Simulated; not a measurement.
EuS:

```
CELL_PARAMETERS angstrom
0.00000 2.97850 2.97850
2.97850 0.00000 2.97850
2.97850 2.97850 0.00000
ATOMIC_POSITIONS crystal
Eu 0.00000 0.00000 0.00000
S 0.50000 0.50000 0.50000
```

| Quantity | Value |
| --- | --- |
| Program | unnamed code |
| Task | relaxation of cell and atoms |
| Functional | PBEsol |
| Dispersion | D4 |
| Potentials or basis | built-in PAW |
| Cutoff | 420 eV (not typed: the program's choice for these potentials) |
| k mesh | 8 × 8 × 8 |
| Occupations | fermi-dirac, width 0.05 eV |
| Spin | collinear spin, ferromagnetic start |
| Starting moments | [7.0, 0.0] μB |

At the start: volume 26.42 Å³/atom.

Where does the relaxation end?

It ends after 5 steps and the volume is 22.96 Å³/atom (-13.1 %); space group Fm-3m (No. 225, to 0.05 Å); moment 6.90 μB per cell.

Step by step:
```
step  energy change (eV)  largest force (eV/Å)  volume (Å³)
   1              0.0000                0.0000        52.85
   2             -0.1605                0.0000        45.32
   3             -0.1616                0.0000        46.08
   4             -0.1618                0.0000        45.92
   5             -0.1595                0.0000        45.92
```

Final structure:
```
Eu S
1.0
     0.00000    2.84225    2.84225
     2.84225    0.00000    2.84225
     2.84225    2.84225    0.00000
Eu S
1 1
Direct
  0.00000 0.00000 0.00000
  0.50000 0.50000 0.50000
```

Caveat: the plane-wave basis is chosen anew once the cell has moved, so the energies of steps on either side of that aren't comparable; the volume moved by -13 % from the deposited cell, more than functionals usually miss; a cell with one magnetic atom can't hold antiferromagnetic order, which such compounds often take; without U or exact exchange the f levels are misplaced, which can close gaps and shift moments and volumes; the PAW data sets come from PBE, with cores solved anew for the run's functional, which leaves a small shift of forces and pressure.

Time and hardware: the PBEsol+D4 cell relaxation behind this (2 atoms in its input) took 11 s (wall time) on 2 threads of Arm Neoverse V1, with a peak memory of 0.36 GiB. Command: `dft run input.yaml --threads 2 --pin off --max-ram 5632MiB --backend cpu --events-out ev --progress --plain --runs-dir out`. The host was shared, so the time is rough. The program was a development build.
